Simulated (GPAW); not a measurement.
# BN: equation of state with r2SCAN+D4

The system is BN.

```
N B
1.0
     0.00000    1.81300    1.81300
     1.81300    0.00000    1.81300
     1.81300    1.81300    0.00000
N B
1 1
Direct
  0.25000 0.25000 0.25000
  0.00000 0.00000 0.00000
```

The cell is a database's computed one.

```
Program             : GPAW 26.7.0
Task                : equation of state
Functional          : r2SCAN
Dispersion          : D4
Potentials or basis : GPAW PAW data sets (gpaw-data 1.2.1)
Cutoff              : 800 eV
Basis               : pw
k mesh              : 10 × 10 × 10
Occupations         : fermi-dirac, width 0.05 eV
Spin                : no spin polarisation
```

The equilibrium volume is 5.85 Å³/atom (rough: see the caveat) and the bulk modulus is 397 GPa (rough).

Energy against volume, from the lowest point:
| volume (Å³/atom) | energy (meV/atom) |
| --- | --- |
| 5.602 | 13.70 |
| 5.721 | 3.52 |
| 5.840 | 0.00 |
| 5.959 | 2.63 |
| 6.078 | 10.62 |
| 6.198 | 23.69 |
| 6.317 | 41.22 |

Run time: 4 min on 1 thread of Arm Neoverse V1 (shared host), peak memory 0.35 GiB.

Caveat: the PAW data sets were made with another functional, which shifts forces and pressure a little.
